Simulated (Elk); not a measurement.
# Moving the volume of the cell in Pb

The structure is cubic, space group Im-3m (No. 229). Conventional cell: a = 3.959 Å, b = 3.959 Å, c = 3.959 Å, α = 90.00°, β = 90.00°, γ = 90.00°. Around Pb (site symmetry m-3m) lie 8 Pb at 3.43 Å.

This isn't the form of Pb at room conditions, which is fcc.

Kept alike: task band structure; functional PBEsol; k mesh 9 × 9 × 9; occupations fermi-dirac, width 0.05 eV; no spin polarisation. Program: Elk, all-electron APW+lo. The mesh is that of the run's cell of 1 atom. No spin-orbit coupling.

| volume of cell, f (times the cell shown) | free energy over the lowest row (meV/atom) |
| --- | --- |
| 0.85 | 68.71 |
| 0.9 | 16.04 |
| 0.95 | 0.00 |
| 1 | 9.76 |
| 1.05 | 38.30 |
| 1.1 | 77.79 |

The cell shown is the unstrained one; x, y and z are its Cartesian axes; atoms keep their fractions. For a metal such a mesh leaves the last digits unconverged.

Question: What does the volume of the cell change here?

Answer: The free energy is lowest at 0.95, and 77.79 meV an atom higher at 1.1.

Cost: 6 timed runs behind this (PBEsol band structure) needed 7.7 to 8.2 s of wall time each (median 8 s), on 2 threads of Arm Neoverse V1. Launch command: `OMP_NUM_THREADS=2 elk`. The hosts were shared with other jobs.
